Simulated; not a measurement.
## LaI2: strain and displacement

```
La I
1.0
    -1.96100    1.96100    6.98500
     1.96100   -1.96100    6.98500
     1.96100    1.96100   -6.98500
La I
1 2
Cartesian
  0.0000 0.0000 0.0000
  0.0000 0.0000 5.0991
  0.0000 0.0000 8.8710
```

Atom numbers follow the list: La1, I2, I3.

Conventional cell: a = 3.922 Å, b = 3.922 Å, c = 13.970 Å, α = 90.00°, β = 90.00°, γ = 90.00°. La (atom 1) is surrounded by 8 I at 3.35 Å. I (atom 2) is surrounded by 4 La at 3.35 Å and 1 I at 3.77 Å.

The cell is COD entry 1529708, as deposited and not checked against the literature; nothing was relaxed.

No spin–orbit coupling, which matters for the heavy atoms here.

Method: DFT, PBEsol, PAW with the program's default frozen-core files, scalar-relativistic.

Sampling and basis: a Γ-centred 9×9×9 k mesh, Fermi–Dirac smearing of 0.02 eV, cutoff 420 eV, no spin polarisation; the PAW files were made with PBE, and the program remakes their frozen cores for this functional.

The unchanged cell is at -1.23 GPa.

In a metal, stresses and small energies carry noise from the k mesh.

x, y and z are the Cartesian axes of the cell as listed; fractional coordinates follow a strain, and an engineering shear is twice the off-diagonal strain component.

Task: One change gave: energy change +3.1 meV/atom; stress change (xx, yy, zz, yz, xz, xy) 0.07, 0.07, 0.07, -0.40, -0.40, -0.56 GPa, compression positive; change of the force on I3 (-0.055, -0.055, 0.012) eV/Å. Which change was it?
A. equal xy, yz and zx engineering shear strains of +2 %
B. equal xy, yz and zx engineering shear strains of -1 %
C. equal xy, yz and zx engineering shear strains of +1 %
D. equal xy, yz and zx engineering shear strains of -2 %

Result: A. For equal xy, yz and zx engineering shear strains of -2 %: energy change +3.7 meV/atom; stress change (xx, yy, zz, yz, xz, xy) 0.08, 0.08, 0.08, 0.53, 0.53, 0.69 GPa, compression positive; change of the force on I3 (0.078, 0.078, 0.013) eV/Å. For equal xy, yz and zx engineering shear strains of -1 %: energy change +0.9 meV/atom; stress change (xx, yy, zz, yz, xz, xy) 0.02, 0.02, 0.02, 0.25, 0.25, 0.33 GPa, compression positive; change of the force on I3 (0.036, 0.036, 0.003) eV/Å. For equal xy, yz and zx engineering shear strains of +1 %: energy change +0.8 meV/atom; stress change (xx, yy, zz, yz, xz, xy) 0.02, 0.02, 0.02, -0.21, -0.21, -0.29 GPa, compression positive; change of the force on I3 (-0.030, -0.030, 0.003) eV/Å.

Time and hardware: 5 timed runs behind this (inputs of 3 atoms) took 39 to 58 s of wall time each (median 42 s), on one thread of AMD EPYC 7R43 (Zen 3) or Arm Neoverse V2. Launch command: `dft run input.yaml --threads 1 --pin off --max-ram 4096MiB --backend cpu --events-out ev --progress --plain --runs-dir out`. The hosts were shared, so the times are rough. The program was a development build.
